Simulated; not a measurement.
The system is LuNiC2.

```
Lu Ni C
1.0
     3.44770    0.00000    0.00000
     0.00000    2.22836    2.95700
     0.00000   -2.22836    2.95700
Lu Ni C
1 1 2
Direct
  0.00000 0.99823 0.99823
  0.50000 0.38891 0.38891
  0.50000 0.54479 0.85307
  0.50000 0.85307 0.54479
```

The cell is a database's computed one.

Base run:

| Property | Result |
| --- | --- |
| Program | unnamed code |
| Functional | PBE |
| Potentials or basis | built-in PAW |
| Cutoff | 420 eV (not typed: the program's choice for these potentials) |
| k mesh | 8 × 8 × 8 |
| Occupations | fermi-dirac, width 0.05 eV |
| Spin | collinear spin, ferromagnetic start |
| Starting moments | [0.0, 1.0, 0.0, 0.0] μB |

Its results: band gap on the k mesh none (metal or under the smearing width); pressure 4.3 GPa; net moment 0.00 μB per cell; largest force 0.072 eV/Å.

Task: The run is repeated on the same cell with these changes: functional from PBE to RPBE. What comes out?

Result: Band gap on the k mesh none (metal or under the smearing width); pressure 8.7 GPa; net moment 0.00 μB per cell; largest force 0.153 eV/Å.

RPBE binds less tightly than PBE, so the same cell stands under more pressure.

Caveats: spin-orbit coupling is left out, which moves the levels of the heavy elements; the starting moments weren't kept; the PAW data sets come from PBE, with cores solved anew for the run's functional, which leaves a small shift of forces and pressure (some runs).

Wall time of the runs with 4 atoms in the input: PBE band structure, 77 s; RPBE band structure, 94 s. They ran on one thread of Intel Xeon at 2.3 GHz. Launch command: `dft run input.yaml --threads 1 --pin off --max-ram 3584MiB --backend cpu --events-out ev --progress --plain --runs-dir out`. This isn't a like-for-like benchmark. The hosts were shared, so the times are rough. The program was a development build.
